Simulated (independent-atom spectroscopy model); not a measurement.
Rb₃AuO: microprobe k-ratios

Material: Rb₃AuO, density 4.685 g/cm³ (from a cell in the Crystallography Open Database). k-ratios are calculated against notional pure-element standards by Monte Carlo with 8000 tracks; absorption is included, secondary fluorescence is not, and H to Be give no line. Absorption of lines under 1 keV comes from tables that are poor there, so their k-ratios are uncertain by tens of per cent; lines near an edge of the matrix are ill-defined too.

Beam 25 keV at normal incidence, take-off angle 40°.

| line | mass share (%) | k-ratio | k / mass fraction | escaping fraction | mean depth (nm) |
| --- | --- | --- | --- | --- | --- |
| Rb Lα | 54.6 | 0.479 | 0.88 | 0.51 | 910 |
| Au Mα | 42.0 | 0.225 | 0.54 | 0.33 | 900 |
| O Kα | 3.4 | 0.00643 | 0.19 | 0.06 | 970 |

Run: 1.2 s of CPU time on 1 thread of Intel(R) Xeon(R) Processor @ 2.60GHz (shared host), peak memory 0.87 GiB. The time includes the standards where they had not yet been cached.
